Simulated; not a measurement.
CH3NH2 on a (001) slab of ZrS2 (P-3m1 (No. 164)), 3 planes, outer planes S (top) and S (bottom), 1 a cell of 45.8 Å², relaxed and still whole (its atoms last):

```xyz
19
Lattice="7.2700 0.0000 0.0000 -3.6350 6.2960 0.0000 0.0000 0.0000 23.2028" Properties=species:S:1:pos:R:3 pbc="T T T"
S     1.8175    1.0493    8.0000
S     0.0000    4.1974    8.0000
S     5.4525    1.0493    8.0000
S     3.6350    4.1974    8.0000
Zr   -0.0041    0.0029    9.4689
Zr   -1.8254    3.1504    9.4580
Zr    3.6282    0.0056    9.4602
Zr    1.8108    3.1489    9.4638
S    -0.0028    2.1048   10.9289
S    -1.8197    5.2479   10.9330
S     3.6338    2.0985   10.9301
S     1.8131    5.2471   10.9299
C     1.5357    3.3694   14.0737
N     0.2193    3.9570   13.8530
H     1.4600    2.5794   14.8321
H     2.2173    4.1384   14.4593
H     2.0073    2.9270   13.1741
H    -0.4439    3.2682   13.4988
H     0.2575    4.7188   13.1741
```

Theory: DFT PBE+D3(BJ), scalar-relativistic, plane waves, PAW. Settings: cutoff 420 eV, Γ-centred mesh 3×3×1 on the computed 19-atom cell, Gaussian smearing of 0.05 eV; no spin polarisation. A dipole correction removes the field between periodic images along c.

It binds with 0.29 eV a molecule against the clean slab and the free molecule (no zero-point or thermal terms); its shortest contact is H–S 2.78 Å. Take first-order desorption with no barrier to adsorption, no reaction on the face and an assumed prefactor of 10^13 s⁻¹.

(1) How long does a molecule stay at 300 K?

(2) Where does its peak lie in a desorption experiment heated at 1 K/s?

(3) Is this physisorption or chemisorption?

## Answers

(1) τ = ν⁻¹·exp(E/k_BT) with k_BT = 0.0259 eV: E/k_BT = 11.2, so τ ≈ 7×10^-9 s. At about one hit a site a second (10⁻⁶ mbar) the coverage is near τ × 1 s⁻¹, so a layer needs roughly 1×10^2 mbar.

(2) The peak obeys E/(k_B·T_p²) = (ν/β)·exp(−E/k_BT_p). Solving gives T_p ≈ 108 K (E/k_BT_p = 31.2). An error of 0.1 eV in E moves it by about 37 K, and larger molecules have larger prefactors, which lowers it.

(3) The tightest contact, H–Zr 3.72 Å, is 1.81 times the sum of covalent radii, and deformation and lateral interaction add up to +0.01 eV; about 0.05 e cross the plane between them. This is physisorption.

Wall times, where recorded: PBE+D3(BJ) single point (3 runs, 7 to 19 atoms), 6.1 to 31 s each on 2 threads; PBE+D3(BJ) cell relaxation (3 atoms), 31 s on one thread; PBE+D3(BJ) relaxation (5 runs, 7 to 19 atoms), 21 s to 7.5 min each on 2 to 4 threads. They ran on various Arm Neoverse and Intel Xeon processors. Launch command of the longest: `dft run input.yaml --threads 2 --pin off --max-ram 6144MiB --backend cpu --events-out ev --progress --plain --runs-dir out`. Each time covers all that its run computed. The hosts were shared with other jobs. The program was a development build.
